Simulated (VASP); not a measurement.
# CuCl in VASP: one cell, several levels of theory

CuCl built on the database structure prototype is computed at one geometry. Runs: PBE, r2SCAN. The results are then set beside those of the unnamed code for the same cell.

Program: VASP 6.6.1. PAW datasets, plane waves. Spin-unpolarised throughout; all numbers are computed.

**Experimental background.**

A printed reference work, data compilation reports, for a bulk crystal of CuCl at 4.2 K: band gap 3.399 eV (direct).

How close the calculation comes is told below.

### 1 The system as given

The cell comes from an earlier relaxation with r2SCAN in another program.

The symmetry is F-43m (No. 216, cubic); conventional cell a = 5.357 Å, 19.22 Å³ an atom. Cu has 4 Cl at 2.32 Å; Cl has 4 Cu at 2.32 Å.

Coordinates:

```xyz
2
Lattice="1.8942 1.0936 3.0930 -1.8942 1.0936 3.0930 0.0000 -2.1873 3.0930" Properties=species:S:1:pos:R:3 pbc="T T T"
Cu    0.0000    0.0000    9.1999
Cl    0.0000    0.0000    2.2410
```

### 2 PBE

INCAR reads:

```
ENCUT = 520.000000
SIGMA = 0.020000
EDIFF = 1.00e-07
GGA = PE
PREC = Accurate
IBRION = -1
ISIF = 2
ISMEAR = -1
NBANDS = 16
NELM = 120
NSW = 0
LASPH = .TRUE.
LCHARG = .TRUE.
LELF = .TRUE.
LWAVE = .FALSE.
LREAL = .FALSE.
```

KPOINTS reads:

```
KPOINTS created by Atomic Simulation Environment
0
Gamma
8 8 8
0 0 0
```

KPOINTS_OPT reads:

```
special points
6
Reciprocal
0.0000000000 0.0000000000 0.0000000000 1
0.4999999990 0.4999681967 -0.0000318023 1
0.6249920489 0.6249522960 0.2499602471 1
0.7499761490 0.3749284471 0.3749522981 1
0.4999840994 0.4999522971 0.4999681977 1
0.7499840988 0.4999363964 0.2499522976 1
```

POSCAR reads:

```
Cu Cl
 1.0000000000000000
     1.8942213142540580    1.0936291856893072    3.0929553592267132
    -1.8942213142540580    1.0936291856893072    3.0929553592267132
    -0.0000000000000000   -2.1872583713786140    3.0929553592267132
 Cu  Cl
   1   1
Cartesian
 -0.0000000000000000  0.0000000000000004  9.1998856453882798
  0.0000000000000000  0.0000000000000001  2.2409562283913314
```

The run uses the recommended PBE PAW datasets (18 valence electrons a neutral cell).

Launch:

```sh
$ mpirun -np 1 vasp_std
```

Standard output, without the iteration lines:

```text
POSCAR found type information on POSCAR CuCl
 POSCAR found :  2 types and       2 ions
 LDA part: xc-table for (Slater+PW92), standard interpolation
 POSCAR, INCAR and KPOINTS ok, starting setup
 FFT: planning ... GRIDC
 FFT: planning ... GRID_SOFT
 FFT: planning ... GRID
 WAVECAR not read
 entering main loop
 Start KPOINTS_OPT (optional k-point list driver)
k-point batch [1-6\6]
```

OSZICAR:

```text
N       E                     dE             d eps       ncg     rms          rms(c)
DAV:   1     0.115131548096E+03    0.11513E+03   -0.83451E+03  2088   0.138E+03
DAV:   2     0.284816114363E+01   -0.11228E+03   -0.10213E+03  2240   0.266E+02
DAV:   3    -0.632343744621E+01   -0.91716E+01   -0.90487E+01  2736   0.790E+01
DAV:   4    -0.654405783220E+01   -0.22062E+00   -0.22042E+00  2480   0.118E+01
DAV:   5    -0.655235085251E+01   -0.82930E-02   -0.82907E-02  3000   0.254E+00    0.550E+00
DAV:   6    -0.641721540502E+01    0.13514E+00   -0.14720E+00  2456   0.332E+01    0.326E+00
DAV:   7    -0.633445978838E+01    0.82756E-01   -0.46814E-01  2200   0.183E+01    0.194E+00
DAV:   8    -0.633255028499E+01    0.19095E-02   -0.14323E-02  3344   0.121E+00    0.699E-01
DAV:   9    -0.633235550541E+01    0.19478E-03   -0.31057E-03  2696   0.150E+00    0.642E-02
DAV:  10    -0.633239937190E+01   -0.43866E-04   -0.45124E-04  3312   0.399E-01    0.351E-02
DAV:  11    -0.633245050008E+01   -0.51128E-04   -0.93992E-05  2888   0.123E-01    0.171E-02
DAV:  12    -0.633244856769E+01    0.19324E-05   -0.51838E-06  3152   0.314E-02    0.926E-03
DAV:  13    -0.633244867771E+01   -0.11002E-06   -0.20458E-06  3256   0.234E-02    0.335E-03
DAV:  14    -0.633244874213E+01   -0.64420E-07   -0.12234E-07  2128   0.633E-03
   1 F= -.63324487E+01 E0= -.63324487E+01  d E =-.133751E-08
       N       E                     dE             ncg
DAV:   1     0.199836409635E+04   -0.27965E+04      192
DAV:   2     0.132659181994E+04   -0.67177E+03      208
DAV:   3     0.127193578057E+04   -0.54656E+02      264
DAV:   4     0.127071025146E+04   -0.12255E+01      216
DAV:   5     0.127066567669E+04   -0.44575E-01      288
DAV:   6     0.127066385223E+04   -0.18245E-02      232
DAV:   7     0.127066379500E+04   -0.57236E-04      304
DAV:   8     0.127066379486E+04   -0.13133E-06      200
DAV:   9     0.127066379486E+04   -0.38362E-08      200
```

The lines after F= are the extra pass for the points of KPOINTS_OPT, at fixed density; their E is not a total energy.

From OUTCAR:

```text
k-points           NKPTS =     65   k-points in BZ     NKDIM =     65   number of bands    NBANDS=     16

   NELECT =      18.0000    total number of electrons

   dimension x,y,z NGX =    28 NGY =   28 NGZ =   28
   dimension x,y,z NGXF=    56 NGYF=   56 NGZF=   56

  energy-cutoff  :      520.00
  volume of cell :       38.44
      direct lattice vectors                 reciprocal lattice vectors
     1.894221314  1.093629186  3.092955359     0.263960708  0.152397786  0.107771789
    -1.894221314  1.093629186  3.092955359    -0.263960708  0.152397786  0.107771789
     0.000000000 -2.187258371  3.092955359     0.000000000 -0.304795572  0.107771789

 k-points in reciprocal lattice and weights: KPOINTS created by Atomic Simulation Env
   0.00000000  0.00000000  0.00000000       0.002
   0.12500000  0.00000000 -0.00000000       0.012
   0.25000000  0.00000000 -0.00000000       0.012
   0.37500000  0.00000000 -0.00000000       0.012
   0.50000000  0.00000000 -0.00000000       0.006
   0.12500000  0.12500000 -0.00000000       0.012
   0.25000000  0.12500000 -0.00000000       0.023
   0.37500000  0.12500000 -0.00000000       0.023
[... 57 more k-points ...]

 E-fermi :   4.5052

 k-point     1 :       0.0000    0.0000    0.0000
  band No.  band energies     occupation
      1     -13.0048      2.00000
      2      -0.8811      2.00000
      3      -0.8811      2.00000
      4      -0.8804      2.00000
      5       2.6110      2.00000
      6       2.6110      2.00000
      7       4.1919      2.00000
      8       4.1921      2.00000
      9       4.1921      2.00000
     10       4.7947      0.00000
     11      10.9384      0.00000
     12      10.9384      0.00000
     13      10.9398      0.00000
     14      15.9805      0.00000
     15      15.9805      0.00000
     16      17.1037      0.00000

 k-point     2 :       0.1250    0.0000   -0.0000
  band No.  band energies     occupation
      1     -12.9390      2.00000
      2      -1.1879      2.00000
      3      -0.8757      2.00000
      4      -0.8751      2.00000
      5       2.6015      2.00000
      6       2.6015      2.00000
      7       3.8050      2.00000
      8       4.1143      2.00000
      9       4.1144      2.00000
     10       5.4685      0.00000
     11      10.5979      0.00000
     12      11.1466      0.00000
     13      11.1477      0.00000
     14      15.4314      0.00000
     15      15.4317      0.00000
     16      17.5049      0.00000

 k-point     3 :       0.2500    0.0000   -0.0000
  band No.  band energies     occupation
      1     -12.7735      2.00000
      2      -1.8350      2.00000
      3      -0.8654      2.00000
      4      -0.8650      2.00000
      5       2.6019      2.00000
      6       2.6020      2.00000
      7       3.3042      2.00000
      8       3.9197      2.00000
      9       3.9198      2.00000
     10       6.4779      0.00000
     11      10.2921      0.00000
     12      11.4599      0.00000
     13      11.4603      0.00000
     14      15.2050      0.00000
     15      15.2059      0.00000
     16      16.6207      0.00000

 k-point     4 :       0.3750    0.0000   -0.0000
  band No.  band energies     occupation
      1     -12.5978      2.00000
      2      -2.4029      2.00000
      3      -0.8592      2.00000
      4      -0.8589      2.00000
      5       2.6472      2.00000
      6       2.6474      2.00000
      7       2.9006      2.00000
      8       3.6996      2.00000
      9       3.6999      2.00000
     10       7.0416      0.00000
     11      10.7051      0.00000
     12      11.4509      0.00000
     13      11.4510      0.00000
     14      16.1771      0.00000
     15      16.1787      0.00000
     16      16.1873      0.00000

 k-point     5 :       0.5000    0.0000   -0.0000
  band No.  band energies     occupation
      1     -12.5216      2.00000
      2      -2.6239      2.00000
      3      -0.8579      2.00000
      4      -0.8576      2.00000
      5       2.6865      2.00000
      6       2.6867      2.00000
      7       2.7446      2.00000
      8       3.5927      2.00000
      9       3.5931      2.00000
     10       7.1483      0.00000
     11      11.1188      0.00000
     12      11.3777      0.00000
     13      11.3779      0.00000
     14      16.2770      0.00000
     15      17.3370      0.00000
     16      17.3388      0.00000

 k-point     6 :       0.1250    0.1250   -0.0000
  band No.  band energies     occupation
      1     -12.9171      2.00000
      2      -1.2255      2.00000
      3      -0.9006      2.00000
      4      -0.9002      2.00000
      5       2.5519      2.00000
      6       2.6399      2.00000
      7       3.8764      2.00000
      8       3.9889      2.00000
      9       3.9890      2.00000
     10       5.6949      0.00000
     11      10.2635      0.00000
     12      11.3630      0.00000
     13      11.3638      0.00000
     14      14.3806      0.00000
     15      16.1157      0.00000
     16      18.3672      0.00000

 k-point     7 :       0.2500    0.1250   -0.0000
  band No.  band energies     occupation
      1     -12.7849      2.00000
      2      -1.6935      2.00000
      3      -0.9161      2.00000
      4      -0.9095      2.00000
      5       2.5130      2.00000
      6       2.6636      2.00000
      7       3.4597      2.00000
      8       3.7761      2.00000
      9       3.8782      2.00000
     10       6.5940      0.00000
     11       9.8786      0.00000
     12      11.5345      0.00000
     13      11.7975      0.00000
     14      13.9115      0.00000
     15      16.0610      0.00000
     16      18.1362      0.00000

 k-point     8 :       0.3750    0.1250   -0.0000
  band No.  band energies     occupation
      1     -12.6115      2.00000
      2      -2.2139      2.00000
      3      -0.9721      2.00000
      4      -0.9012      2.00000
      5       2.5406      2.00000
      6       2.6944      2.00000
      7       2.9910      2.00000
      8       3.5756      2.00000
      9       3.6861      2.00000
     10       7.3917      0.00000
     11      10.0759      0.00000
     12      11.2757      0.00000
     13      11.9102      0.00000
     14      14.8321      0.00000
     15      16.6895      0.00000
     16      17.4561      0.00000

[... the tables of k-points 9 to 65 left out ...]

  Total        0.5107584      0.5107584      0.5113564     -0.0000000      0.0000000      0.0000000
  in kB       21.2863120     21.2863120     21.3112342     -0.0000000      0.0000000      0.0000000
  external PRESSURE =      21.2946194 kB  Pullay stress =       0.0000000 kB

 POSITION                                       TOTAL-FORCE (eV/Angst)
 -----------------------------------------------------------------------------------
      0.00000      0.00000      9.19989         0.000000      0.000000      0.000030
      0.00000      0.00000      2.24096         0.000000     -0.000000     -0.000030
 -----------------------------------------------------------------------------------
    total drift:                                0.000000      0.000000      0.000075

  FREE ENERGIE OF THE ION-ELECTRON SYSTEM (eV)
  ---------------------------------------------------
  free  energy   TOTEN  =        -6.3324487421 eV

  energy  without entropy=       -6.3324487408  energy(sigma->0) =       -6.33244874
```

Hardware: 1 MPI rank of Intel Xeon Platinum 8488C, shared host.

The levels at the points of KPOINTS_OPT are read from vasprun.xml.

Levels at the named points, in eV from the top of band v (v: the last filled band by count, c: the next):

```tsv
point	v−1	v	c	c+1
Γ	0.00	0.00	0.60	6.75
X	-1.17	-1.17	3.42	4.54
U	-1.09	-0.94	4.23	5.23
K	-1.09	-0.94	4.23	5.23
L	-0.60	-0.60	2.96	6.93
W	-1.18	-0.84	5.08	5.38
```

PBE gives a direct gap of 0.60 eV at Γ. Pressure: 2.13 GPa; the forces vanish within 0.01 eV/Å.

Axes a, b and c in the maps are those of this run's conventional cell (a, b, c = 5.357, 5.357, 5.357 Å).

Density in a lattice plane of the grid's cell (edges 5.36 and 5.36 Å, at 0.242 of the third edge), which holds Cl.

Ten even steps from '0' (0.02 e/Å³) to '9' (1.65 e/Å³):
```
000000000000000112211100
000000000000011245543210
000000000000013589997421
000000000000024898799631
000000000000125993169741
000000000000125896589731
000000000000013699998521
000000000000012356764210
000000000000001122322110
000000000000000001100000
000112211100000000000000
011245543210000000000000
013589997421000000000000
024898799631000000000000
125993169741000000000000
125896589731000000000000
013699998521000000000000
012356764210000000000000
001122322110000000000000
000001100000000000000000
```
Columns run along the first of these edges and rows up along the second, over one cell in 24 and 20 even steps from the bottom left corner. Atoms in the plane (fractional): Cl at (0.24, 0.24), Cl at (0.74, 0.74).

ELF in the same plane.

Ten even steps from ' ' (0.01) to '@' (0.86):
```
..  ........::..............::==**######**==::..
..                    ....--**%%@@@@@@@@@@##==::
::..                  ..::++%%@@@@@@@@@@@@@@##==
--..                  ..==##@@@@@@##**%%@@@@@@**
==..                  ::++%%@@@@%%==--**@@@@@@##
--..                  ::++%%@@@@%%**++##@@@@@@##
::..                  ..--**@@@@@@@@@@@@@@@@%%++
..                    ....==##@@@@@@@@@@@@%%++--
..      ..........    ....::--**##%%%%%%##++--..
........::--==--::............::==++++==--::....
....::==**######**==::....  ........::..........
..--**%%@@@@@@@@@@##==::..                    ..
::++%%@@@@@@@@@@@@@@##==::..                  ..
==##@@@@@@##**%%@@@@@@**--..                  ..
++%%@@@@%%==--**@@@@@@##==..                  ::
++%%@@@@%%**++##@@@@@@##--..                  ::
--**@@@@@@@@@@@@@@@@%%++::..                  ..
..==##@@@@@@@@@@@@%%++--..                    ..
..::--**##%%%%%%##++--....      ..........    ..
......::==++++==--::............::--==--::......
```
Columns run along the first of these edges and rows up along the second, over one cell in 24 and 20 even steps from the bottom left corner. Atoms in the plane (fractional): Cl at (0.24, 0.24), Cl at (0.74, 0.74).

Both are smooth fields of the valence electrons: close to the nuclei they are not physical.

Outside the cores ELF peaks at 0.88 in the shell around Cl, 0.7 Å from Cl.

(Continued in part 2 of 2.)

Wall time of the runs with 2 atoms in the input: PBE single point, 38 s; r2SCAN single point, 2.4 min. They ran on one MPI rank of Intel Xeon Platinum 8488C. This isn't a like-for-like benchmark. The machines were shared with other jobs.
